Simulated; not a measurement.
**CaF2: the effect of functional**

Crystal: CaF2.

```
Ca F
1.0
     3.67303    0.00000    0.00000
     0.00000    3.67303    0.00000
     0.00000    0.00000    2.96118
Ca F
1 2
Cartesian
  0.0000 0.0000 1.4806
  1.8365 0.0000 0.0000
  0.0000 1.8365 0.0000
```

The cell comes from a database or a generator and needn't be the stable form of this composition.

The cell isn't the ideal one: volume scaled by 0.94.

Alike in all runs:

* Program: an electronic-structure code
* Task: single point
* Potentials or basis: built-in PAW
* k mesh: 7 × 7 × 9
* Occupations: fermi-dirac, width 0.05 eV
* Spin: no spin polarisation

```tsv
functional	cutoff	gap on the mesh (eV)	pressure (GPa)
r2SCAN	500 eV (not typed: the program's choice for these potentials)	?	?
LDA	420 eV (not typed: the program's choice for these potentials)	4.95	-3.8
PBEsol	420 eV (not typed: the program's choice for these potentials)	5.10	0.8
```

What does the run with functional r2SCAN give?

gap on the mesh 5.87 eV; pressure 1.8 GPa.

Caveats: odd divisions of the mesh miss points on the zone boundary, where band edges often lie, so the gap on the mesh can be too wide; the PAW data sets come from PBE, with cores solved anew for the run's functional, which leaves a small shift of forces and pressure.

A k mesh can miss the band edges.

Wall-clock times with 3 atoms in the input: PBEsol single point, 1.9 s; LDA single point, 2.1 s; r2SCAN single point, 3.2 s. They ran on one thread of Intel Xeon at 2.3 GHz. Launch command: `dft run input.yaml --threads 1 --pin off --max-ram 3584MiB --backend cpu --events-out ev --progress --plain --runs-dir out`. Each time covers all that its run computed. The hosts were shared, and the program was a development build.
